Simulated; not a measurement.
**CSO: the effect of functional**

Crystal: CSO.

```
S O C
1.0
     3.27188    1.88902    2.00994
    -3.27188    1.88902    2.00994
     0.00000   -3.77804    2.00994
S O C
1 1 1
Direct
  0.54100 0.54100 0.54100
  0.99149 0.99149 0.99149
  0.79770 0.79770 0.79770
```

The cell comes from a database or a generator and needn't be the stable form of this composition.

The cell isn't the ideal one: volume scaled by 0.98.

Alike in all runs:

```yaml
Program: an electronic-structure code
Task: single point
Potentials_or_basis: all-electron LAPW, scalar-relativistic
Basis_error_allowed: 0.002 eV/atom
k_mesh: 7 × 7 × 7
Occupations: fermi-dirac, width 0.05 eV
Spin: no spin polarisation
```

```tsv
functional	cutoff	gap on the mesh (eV)	pressure (GPa)	largest force (eV/Å)
LDA	801 eV (chosen from the basis error)	4.83	-1.0	0.96
PBEsol	798 eV (chosen from the basis error)	4.95	0.6	0.76
r2SCAN	797 eV (chosen from the basis error)	?	?	?
```

Q: What does the run with functional r2SCAN give?

A: gap on the mesh 5.42 eV; pressure -0.5 GPa; largest force 1.25 eV/Å.

Caveats: an odd mesh through Γ misses points on the zone boundary, where band edges often lie; forces of over 1 eV/Å show positions far from the minimum, so gaps and moduli don't describe the material at rest (some runs).

Wall times with 3 atoms in the input: r2SCAN single point, 75 s; PBEsol single point, 78 s; LDA single point, 84 s. They ran on 2 threads of AMD EPYC 7R43 (Zen 3). The times give a sense of scale, and aren't a controlled comparison. The hosts were shared, so the times are rough. The program was a development build.
